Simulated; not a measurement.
# Na₃PS₄: S-33 NMR of the central transition

Cell: a Materials Project structure (computed, not necessarily an observed phase).

Space group P-42_1c (No. 114); a = 6.9237, c = 7.0771 Å.

| site | Wyckoff | site symmetry | x | y | z |
| --- | --- | --- | --- | --- | --- |
| Na1 | 4d | 2.. | 0.0000 | 0.5000 | 0.4197 |
| Na5 | 2a | -4.. | 0.0000 | 0.0000 | 0.0000 |
| P | 2b | -4.. | 0.0000 | 0.0000 | 0.5000 |
| S | 8e | 1 | 0.3098 | 0.3485 | 0.1659 |

One atom of each set is listed.

The numbers come from a DFT calculation (r2SCAN, plane waves and PAW, scalar-relativistic, 500 eV cutoff, Γ-centred 4×4×4 k-points, Fermi–Dirac smearing 0.02 eV).

S-33 has I = 3/2 and Q = -69.40 mb (Pyykkö 2018); at 21.1 T its Larmor frequency is ν₀ = 69.0 MHz. Only the quadrupole interaction is simulated: positions count from each site's isotropic chemical shift, and shift anisotropy, dipolar and J coupling are left out.

Simulated pattern of one S site (static powder, Gaussian broadening 100 kHz):

(offset (kHz), height): (-1497.4, 0), (-1420.6, 9), (-1343.9, 48), (-1267.1, 82), (-1190.3, 100), (-1113.5, 82), (-1036.7, 63), (-959.9, 54), (-883.1, 49), (-806.3, 45), (-729.6, 43), (-652.8, 41), (-576.0, 39), (-499.2, 38), (-422.4, 37), (-345.6, 37), (-268.8, 36), (-192.0, 36), (-115.2, 36), (-38.5, 35), (38.3, 30), (115.1, 29), (191.9, 31), (268.7, 32), (345.5, 35), (422.3, 39), (499.1, 45), (575.8, 58), (652.6, 84), (729.4, 63), (806.2, 11), (883.0, 0)

Task: Which |C_Q| and η does the pattern imply?

Result: The pattern spans 2118 kHz before broadening and its centre of gravity is at -383 kHz, which fixes P_Q; the places of the horns and steps fix η. That gives P_Q = 32.5 MHz, |C_Q| = 32.5 MHz and η = 0.07. The sign of C_Q can't be read from the pattern.

At S V_zz points along its bond to P (within 1°).

With ν_Q/ν₀ up to 0.24, terms beyond second order are no longer negligible.

The run took 53 s of wall time (53 s of CPU time) and 1.3 GiB at its peak, on 1 thread of Intel Xeon 6975P-C (Granite Rapids) (x86_64; 48 cores open to the job, memory cap 2.5 GiB, no GPU), a shared host with a load of 0.6 a core.
